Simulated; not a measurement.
# Al2O3 (P-6m2), an elastic constant from a strain scan

Level of theory: DFT LDA, scalar-relativistic, plane waves, PAW. Settings: plane waves to 420 eV, k-mesh 12×12×4 (Γ-centred), Gaussian smearing 0.05 eV. No spin polarisation. Energies are free energies at this smearing, counted from the undisturbed cell; pressure is positive in compression.

The starting cell (relaxed at this level; this form isn't the usual structure):

```
Al O
1.0
     2.83811    0.00000    0.00000
    -1.41905    2.45787    0.00000
     0.00000    0.00000    9.33995
Al O
2 3
Cartesian
  1.4191 2.4579 1.3726
  1.4191 2.4579 7.9673
  0.0000 1.6386 2.0401
  1.4191 0.8193 0.0000
  0.0000 1.6386 7.2999
```

The cell holds layers and no dispersion correction was added, so their binding is poorly described.

The cell is strained by ε times the Voigt pattern (0, 1, 0, 0, 0, 0) (xx, yy, zz, yz, xz, xy; engineering shear) with fractional coordinates fixed. The cell holds 5 atoms in V0 = 65.15 Å³. The stress column is τ = (1/V0) dE/dε, got from the stress tensor σ (compression positive) at each point as −det(1 + εP) σ : P(1 + εP)⁻¹, with P the pattern as a tensor.

```csv
ε,ΔE (meV/atom),τ (GPa)
-0.1000,192.930,-52.991
-0.0750,102.411,-36.485
-0.0500,42.970,-22.349
-0.0250,10.146,-10.269
0.0000,0.000,0.027
0.0250,9.201,8.777
0.0500,34.788,16.187
0.0750,74.230,22.435
0.0875,98.444,25.173
0.1000,?,?
```

Task: Which combination of elastic constants does this scan measure, and how large is it?

Result: For small ε, τ = τ0 + Kε with K = pᵀCp, which for this pattern is C22 in the Cartesian frame shown. The parabola through τ at ε = -0.0250, 0 and 0.0250 has slope K = 381 GPa at zero. The energies per cell, E = NΔE, of the same two points give K = 2[E(ε₊)/ε₊ − E(ε₋)/ε₋]/[(ε₊ − ε₋)V0] = 381 GPa, in agreement. These are clamped-ion values.

Task: Predict the withheld row at ε = 0.1000 from the harmonic law, and compare.

Result: ΔE = V0(τ0 ε + Kε²/2)/N = 155.128 meV/atom and τ = 38.12 GPa. The calculation gives 125.337 meV/atom and 27.68 GPa: the energy lies 19 % below the harmonic value, as bonds soften when stretched.

Forces appear on the atoms along this scan, and letting them relax would lower the energy and soften the response.

Cost: 10 runs of about 2 core-minutes in all, on Intel Xeon Platinum 8259CL (Skylake/Cascade Lake) (shared hosts).